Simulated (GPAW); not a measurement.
# ScIn3 (Pm-3m) in GPAW: convergence with convergence criteria

Aim: find how far convergence criteria must go before the results for ScIn3 settle, at PBEsol. This setting moves, with any that are tied to it; all else stays.

All numbers are computed with GPAW 26.7.0; they aren't measurements. Logs are shortened: lines on timing, memory, paths and dates and some standing lists are left out, and cuts for length are marked. The log counts tension as positive stress, the text compression.

### Step 1. The structure

It takes space group Pm-3m (No. 221, cubic). The conventional cell has a = 4.460 Å, b = 4.460 Å, c = 4.460 Å, α = 90.00°, β = 90.00°, γ = 90.00°. In (site symmetry 4/mmm) is surrounded by 8 In at 3.15 Å and 4 Sc at 3.15 Å. Sc (site symmetry m-3m) is surrounded by 12 In at 3.15 Å.

### Step 2. With convergence criteria density=0.001 energy=0.01 eigenstates=0.0001

Contents of run.py:

```python
from ase.dft.bandgap import bandgap
from ase.io import read, write
from ase.units import GPa
from gpaw import GPAW, PW, setup_paths

setup_paths.insert(0, '.')

atoms = read('POSCAR')

calc = GPAW(mode=PW(600),
            xc='PBEsol',
            kpts={'size': (5, 5, 5), 'gamma': True},
            occupations={'name': 'fermi-dirac', 'width': 0.05},
            nbands=41,
            convergence={'density': 0.001, 'energy': 0.01, 'eigenstates': 0.0001},
            maxiter=100,
            txt='gpaw.txt')
atoms.calc = calc
energy = atoms.get_potential_energy()
forces = atoms.get_forces()
stress = atoms.get_stress()
calc.write('gs.gpw')
write('result.traj', atoms)
print(f'Energy: {energy:.6f} eV')
print('Forces (eV/A):')
print(forces.round(4))
print('Stress (GPa):', (stress / GPa).round(3))
print('Fermi level:', round(calc.get_fermi_level(), 4), 'eV')
print(f'Gap: {bandgap(calc)[0]:.4f} eV, direct: {bandgap(calc, direct=True)[0]:.4f} eV')
```

Contents of POSCAR:

```
ScIn3
1.0
    4.4600000000      0.0000000000      0.0000000000
    0.0000000000      4.4600000000      0.0000000000
    0.0000000000      0.0000000000      4.4600000000
In Sc
3 1
Direct
    0.5000000000      0.5000000000      0.0000000000
    0.5000000000      0.0000000000      0.5000000000
    0.0000000000      0.5000000000      0.5000000000
    0.0000000000      0.0000000000      0.0000000000
```

Potentials or basis: PAW data sets generated in the run's folder for this functional, pw.

The run is started by

```console
$ gpaw-setup -f PBEsol In Sc
$ OMP_NUM_THREADS=1 python run.py
```

gpaw.txt:

```text
__  _  _
 | _ |_)|_||  |
 |__||  | ||/\| - 26.7.0

Input parameters:
  mode=PW(ecut=600.0),
  convergence={'density': 0.001, 'energy': 0.01, 'eigenstates': 0.0001},
  kpts=MonkhorstPack(size=(5, 5, 5), gamma=True),
  maxiter=100,
  nbands=41,
  occupations=Occupations(name='fermi-dirac', width=0.05),
  xc=XC(name='PBEsol')

Diagonalizing LCAO Hamiltonian
Converting LCAO to pw mode
    .----------.
   /|          |
  / |          |
 *  |          |
 |In|          |
 |  .----------.
 | /  In      /
 |/     In   /
 Sc---------*

Atoms  # Å, Bohr magnetons
|   | symbol |        x |        y |        z |    initial magnetic moments |
|---|--------|----------|----------|----------|-----------------------------|
| 0 |     In | 2.230000 | 2.230000 | 0.000000 | ( 0.0000,  0.0000,  0.0000) |
| 1 |     In | 2.230000 | 0.000000 | 2.230000 | ( 0.0000,  0.0000,  0.0000) |
| 2 |     In | 0.000000 | 2.230000 | 2.230000 | ( 0.0000,  0.0000,  0.0000) |
| 3 |     Sc | 0.000000 | 0.000000 | 0.000000 | ( 0.0000,  0.0000,  0.0000) |

Unit cell  # Å
| periodic |        x |        y |        z |  lengths |    angles |
|----------|----------|----------|----------|----------|-----------|
|      yes | 4.460000 | 0.000000 | 0.000000 | 4.460000 | 90.000000 |
|      yes | 0.000000 | 4.460000 | 0.000000 | 4.460000 | 90.000000 |
|      yes | 0.000000 | 0.000000 | 4.460000 | 4.460000 | 90.000000 |

Number of symmetries: 48
Symmetry operations  # r_c * U_cc + t_c -> r_c
|    | kind |            matrix            |
|----|------|------------------------------|
|  0 |  E   |  1, 0, 0,  0, 1, 0,  0, 0, 1 |
|  1 |  σ   |  1, 0, 0,  0, 1, 0,  0, 0,-1 |
|  2 |  σ   |  1, 0, 0,  0, 0, 1,  0, 1, 0 |
|  3 |  C4  |  1, 0, 0,  0, 0, 1,  0,-1, 0 |
|  4 |  C4  |  1, 0, 0,  0, 0,-1,  0, 1, 0 |
|  5 |  σ   |  1, 0, 0,  0, 0,-1,  0,-1, 0 |
|  6 |  σ   |  1, 0, 0,  0,-1, 0,  0, 0, 1 |
|  7 |  C2  |  1, 0, 0,  0,-1, 0,  0, 0,-1 |
|  8 |  σ   |  0, 1, 0,  1, 0, 0,  0, 0, 1 |
|  9 |  C2  |  0, 1, 0,  1, 0, 0,  0, 0,-1 |
| 10 |  C3  |  0, 1, 0,  0, 0, 1,  1, 0, 0 |
| 11 |  S6  |  0, 1, 0,  0, 0, 1, -1, 0, 0 |
| 12 |  S6  |  0, 1, 0,  0, 0,-1,  1, 0, 0 |
| 13 |  C3  |  0, 1, 0,  0, 0,-1, -1, 0, 0 |
| 14 |  C4  |  0, 1, 0, -1, 0, 0,  0, 0, 1 |
| 15 |  S4  |  0, 1, 0, -1, 0, 0,  0, 0,-1 |
| 16 |  C3  |  0, 0, 1,  1, 0, 0,  0, 1, 0 |
| 17 |  S6  |  0, 0, 1,  1, 0, 0,  0,-1, 0 |
| 18 |  σ   |  0, 0, 1,  0, 1, 0,  1, 0, 0 |
| 19 |  C4  |  0, 0, 1,  0, 1, 0, -1, 0, 0 |
| 20 |  C2  |  0, 0, 1,  0,-1, 0,  1, 0, 0 |
| 21 |  S4  |  0, 0, 1,  0,-1, 0, -1, 0, 0 |
| 22 |  S6  |  0, 0, 1, -1, 0, 0,  0, 1, 0 |
| 23 |  C3  |  0, 0, 1, -1, 0, 0,  0,-1, 0 |
| 24 |  S6  |  0, 0,-1,  1, 0, 0,  0, 1, 0 |
| 25 |  C3  |  0, 0,-1,  1, 0, 0,  0,-1, 0 |
| 26 |  C4  |  0, 0,-1,  0, 1, 0,  1, 0, 0 |
| 27 |  σ   |  0, 0,-1,  0, 1, 0, -1, 0, 0 |
| 28 |  S4  |  0, 0,-1,  0,-1, 0,  1, 0, 0 |
| 29 |  C2  |  0, 0,-1,  0,-1, 0, -1, 0, 0 |
| 30 |  C3  |  0, 0,-1, -1, 0, 0,  0, 1, 0 |
| 31 |  S6  |  0, 0,-1, -1, 0, 0,  0,-1, 0 |
| 32 |  C4  |  0,-1, 0,  1, 0, 0,  0, 0, 1 |
| 33 |  S4  |  0,-1, 0,  1, 0, 0,  0, 0,-1 |
| 34 |  S6  |  0,-1, 0,  0, 0, 1,  1, 0, 0 |
| 35 |  C3  |  0,-1, 0,  0, 0, 1, -1, 0, 0 |
| 36 |  C3  |  0,-1, 0,  0, 0,-1,  1, 0, 0 |
| 37 |  S6  |  0,-1, 0,  0, 0,-1, -1, 0, 0 |
| 38 |  σ   |  0,-1, 0, -1, 0, 0,  0, 0, 1 |
| 39 |  C2  |  0,-1, 0, -1, 0, 0,  0, 0,-1 |
| 40 |  σ   | -1, 0, 0,  0, 1, 0,  0, 0, 1 |
| 41 |  C2  | -1, 0, 0,  0, 1, 0,  0, 0,-1 |
| 42 |  C2  | -1, 0, 0,  0, 0, 1,  0, 1, 0 |
| 43 |  S4  | -1, 0, 0,  0, 0, 1,  0,-1, 0 |
| 44 |  S4  | -1, 0, 0,  0, 0,-1,  0, 1, 0 |
| 45 |  C2  | -1, 0, 0,  0, 0,-1,  0,-1, 0 |
| 46 |  C2  | -1, 0, 0,  0,-1, 0,  0, 0, 1 |
| 47 |  i   | -1, 0, 0,  0,-1, 0,  0, 0,-1 |

BZ-sampling:
  Number of BZ points: 125
  Number of IBZ points: 10

  Monkhorst-Pack size: [5, 5, 5]
  Monkhorst-Pack shift: [0, 0, 0]

K-points  # in reciprocal-cell coordinates
|   |                                coordinates |     weight |
|---|--------------------------------------------|------------|
| 0 | (  0.00000000,   0.00000000,   0.00000000) | 0.00800000 |
| 1 | (  0.20000000,   0.00000000,   0.00000000) | 0.04800000 |
| 2 | (  0.20000000,   0.20000000,   0.00000000) | 0.09600000 |
| 3 | (  0.20000000,   0.20000000,   0.20000000) | 0.06400000 |
| 4 | (  0.40000000,   0.00000000,   0.00000000) | 0.04800000 |
| 5 | (  0.40000000,   0.20000000,   0.00000000) | 0.19200000 |
| 6 | (  0.40000000,   0.20000000,   0.20000000) | 0.19200000 |
| 7 | (  0.40000000,   0.40000000,   0.00000000) | 0.09600000 |
| 8 | (  0.40000000,   0.40000000,   0.20000000) | 0.19200000 |
| 9 | (  0.40000000,   0.40000000,   0.40000000) | 0.06400000 |

Plane wave coefficients: 2986
Cutoff: 600.0 eV

Spin-components: 1 (collinear spins)
Bands:           41
Projectors:      24
Spin-degeneracy: 2
Datatype:        complex128

Parallelization:
  kpt:    1
  domain: 1
  band:   1

Density:
  Valence electrons: 50.0
  Components: 1
  Grid points: [27 27 27]
  Charge: 0.0  # |e|

Potential:
  Grid points: [27 27 27]

species:
  In:
    name:    Indium
    Z:       49.0
    valence: 13
    core:    36
    charge:  0.0  # [|e|]
    compensation charges:
      type: gauss
      rc: 0.36  # [Å]
      lmax: 2
    cutoffs:
      filter: 2.09  # [Å]
      core: 2.48  # [Å]
    projectors
    | kind |    occ | energy [eV] | rcut [Å] |
    |------|--------|-------------|----------|
    |   5s |  2.000 |      -8.248 |    1.185 |
    |   5p |  1.000 |      -2.521 |    1.244 |
    |   4d | 10.000 |     -18.596 |    1.148 |
    |    s |        |      18.964 |    1.185 |
    |    p |        |      24.691 |    1.244 |
    |    d |        |       8.615 |    1.148 |

    Using partial waves for In as LCAO basis

  Sc:
    name:    Scandium
    Z:       21.0
    valence: 11
    core:    10
    charge:  0.0  # [|e|]
    compensation charges:
      type: gauss
      rc: 0.39  # [Å]
      lmax: 2
    cutoffs:
      filter: 2.14  # [Å]
      core: 1.08  # [Å]
    projectors
    | kind |    occ | energy [eV] | rcut [Å] |
    |------|--------|-------------|----------|
    |   3s |  2.000 |     -54.868 |    1.228 |
    |   4s |  2.000 |      -4.188 |    1.228 |
    |   3p |  6.000 |     -33.549 |    1.281 |
    |   4p |  0.000 |      -1.451 |    1.281 |
    |   3d |  1.000 |      -3.246 |    1.196 |
    |    d |        |      23.966 |    1.196 |

    Using partial waves for Sc as LCAO basis

Reference energy: -500471.923296  # eV

eigensolver:
  PPCG
  Converge bands: occupied
  niter=2

density mixing:
  MSR1-Mixer
  Pratt-step length: 0.05
  Maximum mixing coefficient: 0.75
  Old densities: 10
  SVD Regularization: 0.005
  Good broyden scale: 1.0
  Trust region scale: 1.0
  Backstep threshold: 4.0
  History deletion threshold: 6.0
  Fourier metric: weight=20.0, sigma=0.015

occupation numbers:
  Fermi-Dirac:
    width: 0.0500  # eV

poisson solver:
  ecut: 4800.0  # eV

xc functional:
  name: PBEsol with 2 nearest neighbor stencil

convergence criteria:
- Maximum integral of absolute [dens]ity change: 0.001 electrons / valence electron
- Maximum [total energy] change in last 3 cyles: 0.01 eV / valence electron
- Maximum integral of absolute [eigenst]ate change: 0.0001 eV^2 / valence electron
maximum number of iterations: 100

SCF iterations
|iter     | |      energy | eigst |  dens |
|---------|-|-------------|-------|-------|
|iter:   1| |  -16.495965 | +0.45 |       |
|iter:   2| |  -16.456485 | -1.47 | -1.44 |
|iter:   3| |  -16.255464c| -1.70 | -1.48 |
|iter:   4| |  -16.177610c| -2.62 | -1.77 |
|iter:   5| |  -16.176489c| -3.80 | -2.09 |
|iter:   6| |  -16.176081c| -3.87 | -2.35 |
|iter:   7| |  -16.176068c| -5.47c| -3.68c|

Converged in 7 steps
Energy contributions relative to reference atoms: (reference = -500471.923296)

Energy contributions:
  Kinetic:          30.051624
  Coulomb:         -24.955977
  Zero:              0.685454
  External:          0.000000
  Xc:              -21.950933
  Entropy:          -0.012472
  Spinorbit:         0.000000
  ----------------------------
  Free energy:     -16.182304
  Extrapolated:    -16.176068

dipole moment: (-27.035807, -27.035807, -27.035807)  # |e|*Ang

Fermi level: 8.219
Eigenvalues  # (at kpt = [0.000, 0.000, 0.000])
| band index |      eig [eV] | occ [0-2] |
|------------|---------------|-----------|
|          0 |       -41.416 |     2.000 |
|        ... |               |           |
|         17 |        -5.826 |     2.000 |
|         18 |        -5.826 |     2.000 |
|         19 |        -1.693 |     2.000 |
|         20 |         5.695 |     2.000 |
|         21 |         5.695 |     2.000 |
|         22 |         6.266 |     2.000 |
[... 8 lines left out ...]
|         31 |        12.709 |     0.000 |
|         32 |        12.709 |     0.000 |
|        ... |               |           |
|         40 |        22.209 |     0.000 |

No gap
No difference between direct/indirect transitions

Forces  # eV/Ang
|        x |        y |        z |
|----------|----------|----------|
|  0.00000 |  0.00000 | -0.00000 |  # In   0
|  0.00000 | -0.00000 |  0.00000 |  # In   1
| -0.00000 |  0.00000 |  0.00000 |  # In   2
|  0.00000 |  0.00000 |  0.00000 |  # Sc   3

Stress tensor  # eV/Ang^3
|        x |        y |        z |
|----------|----------|----------|
| 0.006498 | 0.000000 | 0.000000 |
| 0.000000 | 0.006498 | 0.000000 |
| 0.000000 | 0.000000 | 0.006498 |

# Writing to gs.gpw (mode='')
```

Run time: 25 s. Hardware: 1 thread of Arm Neoverse V1, shared host; peak memory 0.19 GiB.

What came out:

```yaml
Free_energy: -16.1823 eV
Pressure: -1.0 GPa
Band_gap_on_the_k_mesh: none (metal or under the smearing width)
```

### Step 3. With convergence criteria default

Changes to run.py since step 2:

```diff
@@ -14,3 +14,2 @@
             nbands=41,
-            convergence={'density': 0.001, 'energy': 0.01, 'eigenstates': 0.0001},
             maxiter=100,
```

POSCAR is that of step 2.

Potentials or basis: PAW data sets generated in the run's folder for this functional, pw.

The run is started by

```console
$ gpaw-setup -f PBEsol In Sc
$ OMP_NUM_THREADS=1 python run.py
```

It took 30 s on 1 thread of Arm Neoverse V1, shared host; peak memory 0.19 GiB.

It converged, with:

- Free energy: -16.1823 eV
- Pressure: -1.0 GPa
- Band gap on the k mesh: none (metal or under the smearing width)

### Step 4. With convergence criteria density=1e-05 energy=1e-05

Changes to run.py since step 3:

```diff
@@ -14,2 +14,3 @@
             nbands=41,
+            convergence={'density': 1e-05, 'energy': 1e-05},
             maxiter=100,
```

POSCAR is that of step 3.

The run is started by

```console
$ gpaw-setup -f PBEsol In Sc
$ OMP_NUM_THREADS=1 python run.py
```

Run time: 32 s. Hardware: 1 thread of Arm Neoverse V1, shared host; peak memory 0.18 GiB.

The run converged. Its results:

| Quantity | Value |
| --- | --- |
| Free energy | -16.1823 eV |
| Pressure | -1.0 GPa |
| Band gap on the k mesh | none (metal or under the smearing width) |

### Step 5. With convergence criteria density=1e-05 forces=0.0001

Changes to run.py since step 4:

```diff
@@ -14,3 +14,3 @@
             nbands=41,
-            convergence={'density': 1e-05, 'energy': 1e-05},
+            convergence={'density': 1e-05, 'forces': 0.0001},
             maxiter=100,
```

POSCAR is that of step 4.

The run is started by

```console
$ gpaw-setup -f PBEsol In Sc
$ OMP_NUM_THREADS=1 python run.py
```

It took 33 s on 1 thread of Arm Neoverse V1, shared host; peak memory 0.18 GiB.

The run converged. Its results:

* Free energy: -16.1823 eV
* Pressure: -1.0 GPa
* Band gap on the k mesh: none (metal or under the smearing width)

### Step 6. With convergence criteria density=1e-06 energy=1e-06 eigenstates=1e-10

Changes to run.py since step 5:

```diff
@@ -14,3 +14,3 @@
             nbands=41,
-            convergence={'density': 1e-05, 'forces': 0.0001},
+            convergence={'density': 1e-06, 'energy': 1e-06, 'eigenstates': 1e-10},
             maxiter=100,
```

POSCAR is that of step 5.

Potentials or basis: PAW data sets generated in the run's folder for this functional, pw.

The run is started by

```console
$ gpaw-setup -f PBEsol In Sc
$ OMP_NUM_THREADS=1 python run.py
```

Run time: 37 s. Hardware: 1 thread of Arm Neoverse V1, shared host; peak memory 0.18 GiB.

It converged, with:

- Free energy: -16.1823 eV
- Pressure: -1.0 GPa
- Band gap on the k mesh: none (metal or under the smearing width)

### Step 7. Summary

| convergence criteria | energy less the tightest run, at zero smearing (meV/atom) | SCF cycles | CPU time (s) | peak memory (GiB) |
| --- | --- | --- | --- | --- |
| density=0.001 energy=0.01 eigenstates=0.0001 | 0.00 | 7 | 25 | 0.19 |
| default | 0.00 | 9 | 30 | 0.19 |
| density=1e-05 energy=1e-05 | 0.00 | 10 | 32 | 0.18 |
| density=1e-05 forces=0.0001 | 0.00 | 11 | 33 | 0.18 |
| density=1e-06 energy=1e-06 eigenstates=1e-10 | 0.00 | 12 | 37 | 0.18 |

Against the tightest run, the energy stays within 1 meV/atom from density=0.001 energy=0.01 eigenstates=0.0001 on. The tightest run that finished is the yardstick and may itself not be fully converged.
